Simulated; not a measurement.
# ZnO (zincite) (P6_3mc): further runs, part 2 of 2

### Step 3. Relaxation of cell and atoms, LDA, target pressure 30 GPa, at which the enthalpy is minimised

input.yaml reads:

```yaml
crystal:
  lattice:
    - [3.249308, 0.0, 0.0]
    - [-1.624654, 2.8139832727, 0.0]
    - [0.0, 0.0, 5.205709]
  atoms:
    - { symbol: Zn, position: [0.6666666667, 0.3333333333, 0.0] }
    - { symbol: Zn, position: [0.3333333333, 0.6666666667, 0.5] }
    - { symbol: O, position: [0.3333333333, 0.6666666667, 0.87901] }
    - { symbol: O, position: [0.6666666667, 0.3333333333, 0.37901] }
hamiltonian:
  xc: lda
  pseudopotentials: { kind: paw }
kpoints:
  mp_grid: { grid: [7, 7, 4] }
scf:
  occupations: { method: fermi_dirac, width: 0.05 }
output:
  forces: true
  stress: true
  eigenvalues: true
  write_density: true
  write_potential: true
  elf: true
  volumetric_format: npy
relax:
  f_tol: 0.01
  max_steps: 40
  cell: { stress_tol: 0.05, p_target: 30.0 }
```

Potentials or basis: built-in PAW.

Launch:

```bash
> dft run input.yaml --threads 2 --pin off --max-ram 5632MiB --backend cpu --events-out ev --progress --plain --runs-dir out
```

Output:

```text
Warning: RAYON_NUM_THREADS=2 ignored (pool sized by the plan → 2); use --threads N
Engine: dft, aarch64-unknown-linux-gnu
Pseudopotentials: kind: paw
Pseudopotential: Zn, paw, valence charge 12, recommended cutoff 420 eV (normal), Zn.paw
Pseudopotential: O, paw, valence charge 6, recommended cutoff 420 eV (normal), O.paw
Functional definition: SPW92
  exchange = slater_x
  correlation = pw_c
Crystal: 4 atoms, lattice volume = 47.598 Å³
Basis set: ecut = 420 eV, 941 PW (Γ)
Bands: 22, of which v1, the nominal top of the filled ones, is band 18 counted from 1 (17 counted from 0)
Symmetry: 12 space group operations
Space group: P63mc (ITA 186), of the structure as read, at distance tolerance 3.6e-5 Å
k-points: 24 of 196 (time reversal used)
Non-local potential: Zn, projectors of the file, l = 0: 2, l = 1: 2, l = 2: 3, l = 3: 1
Non-local potential: O, projectors of the file, l = 0: 2, l = 1: 2, l = 2: 1
PAW form: soft (Blöchl's): semilocal exchange-correlation on the pseudo side does not see the compensation charge
PAW frozen core: Zn, regenerated for the run's functional, and the local potential with it (the file was generated under x = pbe(κ = 0.804, μ = 0.2195149727645171), c = pbe(β = 0.06672455060314922))
PAW frozen core: O, regenerated for the run's functional, and the local potential with it (the file was generated under x = pbe(κ = 0.804, μ = 0.2195149727645171), c = pbe(β = 0.06672455060314922))
PAW one-centre angular grid: Zn, 590 points (default); XC on 64 Gauss nodes
PAW one-centre angular grid: O, 110 points (default); XC on 64 Gauss nodes
Initial density: superposition of atomic densities (neutral atoms: chi_scale 0, normalization atom), corrected by the library's trained network
Initial wavefunctions: pseudopotential atomic-orbital guess
Functional: x = slater, c = lda
SCF iter   1: F=—  HF=-7603.922083 eV  |F-HF|=—  |Δ(HF+E_count)|=         —  Δρ=1.86e-2  dr2=1.41e-1  ethr=1.77e-3  ⟨swp⟩=5.9  Hψ=2301  notcnv=0
preconditioner: auto → Resta (q_TF=auto, 2.604 Å⁻¹)  ε∞=7.7  [insulator: Δε(μ)=0.553 eV  Ē_g=12.495 eV  σ=0.050 eV  W_gap=0.99  n_scr=22 (ndim 8)  ℏωp=32.3 eV  f_vac=0.035  D(μ)=0.00/eV (n_scr^D=0)  ε∞_Penn≈7.7]
SCF iter   2: F=—  HF=-7603.885882 eV  |F-HF|=—  |Δ(HF+E_count)|=   3.62e-2  Δρ=3.86e-3  dr2=2.65e-3  ethr=3.92e-4  ⟨swp⟩=3.0  Hψ=1242  notcnv=0
[... 111 lines left out ...]
SCF converged after 5 iterations
Free energy (F): -7603.458820 eV
Harris-Foulkes:  -7603.458820 eV  (|F-HF|=0.00e0)
Internal energy: -7603.458819 eV  (E = F + TS)
E sigma→0 (E₀):  -7603.458820 eV
Entropy (-TS):   -0.000001 eV (-0.000 meV/atom)
Fermi energy:    10.430821 eV
--- Per-component energies (eV) ---
  E_band       = 133.469403
  E_kinetic    = 621.222699
  E_local      = -3720.528429  (includes V_loc(G=0)·N_el)
  E_nonlocal   = 1345.954146
  E_hartree    = 1532.074544
  E_xc         = -418.429784
  E_vxc        = -296.570232  (∫ρ·V_xc dr)
  E_paw        = -3814.288737  (= ΣΔE_a)
  E_vpaw       = -880.762260  (= ΣTr[D̂ρ^β])
  E_aug_tail   = 0.004298  (compensation charges beyond the density's cutoff)
  E_ewald      = -3152.775682
  E_core_change = 3.308126  (= ΣΔE_core)
  E_smearing   = -0.000001  (= −TS)
  E_closure    = 0.000000  (closes the sum)
  Σ components = -7603.458820   (vs F -7603.458820, Δ=0.00e0)
--- Forces (eV/Å), atoms counted from 1 ---
  atom   1  Zn     0.00000000     0.00000000     0.00026850
  atom   2  Zn    -0.00000000    -0.00000000     0.00026850
  atom   3  O      0.00000000     0.00000000    -0.00028129
  atom   4  O     -0.00000000    -0.00000000    -0.00028129
  max |Σ_I F_I| component: 2.56e-5 eV/Å
--- Stress (GPa, compression-positive) ---
       29.980170      -0.000000      -0.000000
       -0.000000      29.980170      -0.000000
       -0.000000      -0.000000      29.987036
  P = ⅓ Tr σ = 29.9825 GPa (299.825 kbar)
--- Band table (eV; the first three rows and the last of 24) ---
  k-point 0: bands = ["-9.6415", "-8.5496", "2.5257", "2.9985", "2.9985", "3.0105", "3.2645", "3.2645", "4.7677", "4.7677", "5.0836", "5.0836", "5.4521", "8.8584", "8.8584", "9.7542", "9.9063", "9.9063", "10.9110", "15.7366", "18.4949", "23.6543"]
  k-point 1: bands = ["-9.4932", "-8.7219", "2.4492", "2.8366", "3.0212", "3.0212", "3.2073", "3.2073", "4.8295", "4.8295", "5.0555", "5.0555", "6.1037", "8.8035", "9.0122", "9.0122", "9.7546", "9.7546", "12.0515", "15.1121", "19.0252", "22.7281"]
  k-point 2: bands = ["-9.1195", "-9.1195", "2.5340", "2.5340", "3.0972", "3.0972", "3.0972", "3.0972", "4.9588", "4.9588", "4.9588", "4.9588", "7.4447", "7.4447", "9.3840", "9.3840", "9.3840", "9.3840", "13.6999", "13.6999", "20.4542", "20.4542"]
  k-point 23: bands = ["-8.3425", "-8.3425", "2.6054", "2.6054", "3.1693", "3.1693", "3.8863", "3.8863", "4.8426", "4.8426", "5.4186", "5.4186", "5.7966", "5.7966", "6.7987", "6.7987", "8.2007", "8.2007", "17.2997", "17.2997", "19.0708", "19.0708"]
--- Relaxed structure (8 steps of the walk, 8 accepted, 2 SCFs on fresh bases) ---
  F+E_penalty+E_count = -7603.45882018 eV   max|allowed force component| = 2.749e-4 eV/Å   (the final SCF, on the basis selected at the relaxed cell)
  cell:  # Å, volume = 39.5108 Å³
    - [3.0388959177275696, -8.087029153936728e-33, -2.3023570545015594e-33]
    - [-1.5194479588637848, 2.631761064208901, -6.0264781273177584e-18]
    - [-1.4754404125278203e-33, -1.1148641759859627e-17, 4.940301494737521]
  atoms:
    - { symbol: Zn, position: [0.6666666666666666, 0.3333333333333333, 0.0013180425778645938] }
    - { symbol: Zn, position: [0.3333333333333333, 0.6666666666666666, 0.5013180425778648] }
    - { symbol: O, position: [0.3333333333333333, 0.6666666666666666, 0.8776919574221356] }
    - { symbol: O, position: [0.6666666666666666, 0.3333333333333333, 0.37769195742213546] }
```

rho_z.tsv:

```text
# z_ang	rho[e/angstrom^3]
# format = dft-planar-average/11
# lattice	3.038895918	-0.000000000	-0.000000000
# lattice	-1.519447959	2.631761064	-0.000000000
# lattice	-0.000000000	-0.000000000	4.940301495
# sites	4
# site	30	1.519447959	0.877253688	0.006511528
# site	30	-0.000000000	1.754507376	2.476662275
# site	8	0.000000000	1.754507376	4.336062889
# site	8	1.519447959	0.877253688	1.865912142
0.000000	2.224925e0
0.137231	1.849535e0
0.274461	1.172978e0
0.411692	6.392564e-1
0.548922	3.596354e-1
0.686153	2.358543e-1
[... 28 lines left out ...]
4.665840	1.604105e0
4.803071	2.037102e0
```

v_z.tsv:

```text
# z_ang	v_es[eV]	v_tot[eV]
# format = dft-planar-average/11
# xc	lda
# density_cutoff_ev	1680
# datasets	Zn=:simpson_from_first_knot:soft:shift=-1931363	O=:simpson_from_first_knot:soft:shift=-566719
# lattice	3.038895918	-0.000000000	-0.000000000
# lattice	-1.519447959	2.631761064	-0.000000000
# lattice	-0.000000000	-0.000000000	4.940301495
# sites	4
# site	30	1.519447959	0.877253688	0.006511528
# site	30	-0.000000000	1.754507376	2.476662275
# site	8	0.000000000	1.754507376	4.336062889
# site	8	1.519447959	0.877253688	1.865912142
0.000000	-5.968002e-1	-1.527392e1
0.137231	8.864199e-1	-1.302010e1
0.274461	2.171078e0	-1.072064e1
0.411692	3.900741e0	-7.799994e0
0.548922	5.973678e0	-4.504976e0
0.686153	8.217637e0	-1.243947e0
[... 28 lines left out ...]
4.665840	-2.731700e0	-1.796074e1
4.803071	-2.077632e0	-1.722064e1
```

It took 16 s on 2 threads of Arm Neoverse V1, shared host; peak memory 0.36 GiB.

What came out:

```
Free energy                                            : -7603.4588 eV
Relaxed volume                                         : 9.88 Å³/atom
Relaxed cell                                           : a = 3.039 Å, b = 3.039 Å, c = 4.940 Å, α = 90.00°, β = 90.00°, γ = 120.00°
Space group after relaxing (to 0.05 Å)                 : P6_3mc (No. 186)
Energy change on relaxing (the enthalpy is what falls) : +106.5 meV/atom
Ionic steps                                            : 10
Pressure after relaxing                                : 30.0 GPa
Band gap on the k mesh                                 : 1.00 eV, direct
```

Step by step:
```
step  energy change (eV)  largest force (eV/Å)  volume (Å³)
   1              0.0000                0.0516        47.60
   2              0.1124                0.0695        41.55
   3              0.4828                0.0228        39.11
   4              0.3734                0.0143        39.68
   5              0.3742                0.0073        39.68
   6              0.3808                0.0031        39.64
   7              0.3798                0.0012        39.64
   8              0.4015                0.0015        39.64
   9              0.4253                0.0002        39.51
  10              0.4259                0.0003        39.51
```

Final structure:
```xyz
4
Lattice="3.0389 0.0000 0.0000 -1.5194 2.6318 0.0000 0.0000 0.0000 4.9403" Properties=species:S:1:pos:R:3 pbc="T T T"
Zn    1.5194    0.8773    0.0065
Zn    0.0000    1.7545    2.4767
O     0.0000    1.7545    4.3361
O     1.5194    0.8773    1.8659
```

Levels at points of the mesh, in eV from the valence-band top:
```csv
k point,band 15,band 16,band 17,band 18,band 19,band 20,band 21,band 22
"(0.00, 0.00, 0.00)",-1.05,-0.15,0.00,0.00,1.00,5.83,8.59,13.75
"(0.00, 0.00, -0.50)",-0.52,-0.52,-0.52,-0.52,3.79,3.79,10.55,10.55
```

Caveat: the volume moved by over 15 %; odd divisions of the mesh miss points on the zone boundary, where band edges often lie, so the gap on the mesh can be too wide; the plane-wave basis is chosen anew once the cell has moved, so the energies of steps on either side of that aren't comparable; the pressure holds a Pulay correction of +1.0 GPa for the finite cutoff; the PAW data sets come from PBE, with cores solved anew for the run's functional, which leaves a small shift of forces and pressure.

### Step 4. Relaxation of the atoms, PBE

Changes to input.yaml since step 3:

```diff
@@ -11,3 +11,3 @@
 hamiltonian:
-  xc: lda
+  xc: pbe
   pseudopotentials: { kind: paw }
@@ -28,2 +28 @@
   max_steps: 40
-  cell: { stress_tol: 0.05, p_target: 30.0 }
```

Launch:

```bash
> dft run input.yaml --threads 2 --pin off --max-ram 5632MiB --backend cpu --events-out ev --progress --plain --runs-dir out
```

It took 5.8 s on 2 threads of Arm Neoverse V1, shared host; peak memory 0.36 GiB.

It converged, with:

| Property | Result |
| --- | --- |
| Free energy | -7773.6663 eV |
| Energy gained by relaxing | 0.2 meV/atom |
| Ionic steps | 4 |
| Pressure after relaxing | 4.9 GPa |
| Band gap on the k mesh | 0.80 eV, direct |

Forces in eV/Å, atoms in the order of the input:
```
Zn   0.000  0.000 -0.002
Zn   0.000  0.000 -0.002
O    0.000  0.000  0.002
O    0.000  0.000  0.002
```

Stress tensor (GPa, compression positive):
```
4.65 0.00 0.00
0.00 4.65 0.00
0.00 0.00 5.39
```

Step by step:
```csv
step,energy change (eV),largest force (eV/Å)
1,0.0000,0.0700
2,-0.0002,0.0565
3,-0.0007,0.0024
4,-0.0007,0.0024
```

Final structure:
```
Zn O
1.0
     3.24931    0.00000    0.00000
    -1.62465    2.81398    0.00000
     0.00000    0.00000    5.20571
Zn O
2 2
Direct
  0.66667 0.33333 0.99902
  0.33333 0.66667 0.49902
  0.33333 0.66667 0.87999
  0.66667 0.33333 0.37999
```

Levels at points of the mesh, in eV from the valence-band top:
```csv
k point,band 16,band 17,band 18,band 19,band 20,band 21
"(0.00, 0.00, 0.00)",-0.09,0.00,0.00,0.80,5.22,8.25
"(0.00, 0.00, -0.50)",-0.39,-0.39,-0.39,3.47,3.47,10.11
```

Caveat: odd divisions of the mesh miss points on the zone boundary, where band edges often lie, so the gap on the mesh can be too wide; the pressure holds a Pulay correction of +0.7 GPa for the finite cutoff; the thresholds are loose for stress.

### Step 5. Relaxation of cell and atoms, revPBE

Changes to input.yaml since step 4:

```diff
@@ -11,3 +11,3 @@
 hamiltonian:
-  xc: pbe
+  xc: revpbe
   pseudopotentials: { kind: paw }
@@ -28 +28,2 @@
   max_steps: 40
+  cell: { stress_tol: 0.05 }
```

Launch:

```bash
> dft run input.yaml --threads 2 --pin off --max-ram 5632MiB --backend cpu --events-out ev --progress --plain --runs-dir out
```

Wall time 15 s (2 threads of Arm Neoverse V1, shared host); peak memory 0.37 GiB.

The run converged. Its results:

| Property | Result |
| --- | --- |
| Free energy | -7783.9201 eV |
| Relaxed volume | 12.64 Å³/atom |
| Relaxed cell | a = 3.308 Å, b = 3.308 Å, c = 5.335 Å, α = 90.00°, β = 90.00°, γ = 120.00° |
| Space group after relaxing (to 0.05 Å) | P6_3mc (No. 186) |
| Energy gained by relaxing | 18.4 meV/atom |
| Ionic steps | 8 |
| Pressure after relaxing | 0.0 GPa |
| Band gap on the k mesh | 0.78 eV, direct |

The path:
| step | energy change (eV) | largest force (eV/Å) | volume (Å³) |
| --- | --- | --- | --- |
| 1 | 0.0000 | 0.0747 | 47.60 |
| 2 | -0.0477 | 0.0460 | 49.02 |
| 3 | -0.0582 | 0.0278 | 50.28 |
| 4 | -0.0580 | 0.0207 | 50.39 |
| 5 | -0.0580 | 0.0031 | 50.39 |
| 6 | -0.0731 | 0.0032 | 50.39 |
| 7 | -0.0727 | 0.0009 | 50.55 |
| 8 | -0.0734 | 0.0007 | 50.55 |

Final structure:
```cif
data_structure
_symmetry_space_group_name_H-M 'P 1'
_symmetry_Int_Tables_number 1
_cell_length_a 3.3078
_cell_length_b 3.3078
_cell_length_c 5.3354
_cell_angle_alpha 90.000
_cell_angle_beta 90.000
_cell_angle_gamma 120.000
_cell_volume 50.55
loop_
_atom_site_label
_atom_site_type_symbol
_atom_site_fract_x
_atom_site_fract_y
_atom_site_fract_z
_atom_site_occupancy
Zn1 Zn 0.66667 0.33333 0.99985 1
Zn2 Zn 0.33333 0.66667 0.49985 1
O1 O 0.33333 0.66667 0.87916 1
O2 O 0.66667 0.33333 0.37916 1
```

Levels at points of the mesh, in eV from the valence-band top:
| k point | band 16 | band 17 | band 18 | band 19 | band 20 | band 21 |
| --- | --- | --- | --- | --- | --- | --- |
| (0.00, 0.00, 0.00) | -0.07 | 0.00 | 0.00 | 0.78 | 5.10 | 8.09 |
| (0.00, 0.00, -0.50) | -0.36 | -0.36 | -0.36 | 3.38 | 3.38 | 9.92 |

Caveat: odd divisions of the mesh miss points on the zone boundary, where band edges often lie, so the gap on the mesh can be too wide; the plane-wave basis is chosen anew once the cell has moved, so the energies of steps on either side of that aren't comparable; the pressure holds a Pulay correction of +0.6 GPa for the finite cutoff; the PAW data sets come from PBE, with cores solved anew for the run's functional, which leaves a small shift of forces and pressure. Zero-point motion and thermal expansion aren't in these numbers.

### Step 6. Overview

| task | level | cell | target pressure (GPa) | gap on the mesh (eV) | pressure (GPa) |
| --- | --- | --- | --- | --- | --- |
| relaxation of cell and atoms | LDA | relaxed to 20 GPa | 20 | 0.95 | 20.0 |
| relaxation of cell and atoms | LDA | relaxed to 30 GPa | 30 | 1.00 | 30.0 |
| relaxation of the atoms | PBE | atoms relaxed | - | 0.80 | 4.9 |
| relaxation of cell and atoms | revPBE | relaxed | - | 0.78 | 0.0 |

Alike in all rows: potentials or basis built-in PAW; no spin polarisation; k mesh 7 × 7 × 4; cutoff (eV) 420; smearing fermi-dirac 0.05 eV.

Caveats: odd divisions of the mesh miss points on the zone boundary, where band edges often lie, so the gap on the mesh can be too wide; the plane-wave basis is chosen anew once the cell has moved, so the energies of steps on either side of that aren't comparable (some runs); the PAW data sets come from PBE, with cores solved anew for the run's functional, which leaves a small shift of forces and pressure (some runs); the volume moved by over 15 % (some runs); the thresholds are loose for stress (some runs).

Absolute energies hang on the potentials; compare differences alone.

### Step 7. Comparison with measurements

Step 4. Measured gap of ZnO: 3.37 eV (quoted in “Electronic structure of alkaline earth and post-transition metal oxides”, 2009, arxiv:0908.1581). This calculation gives 0.80 eV (-2.57 eV). So large a miss can be the level of theory's own, or it may mean another phase, state or a wrong row. The value is that of PBE, without temperature or zero-point motion. Semilocal functionals fall short of measured gaps as a rule.
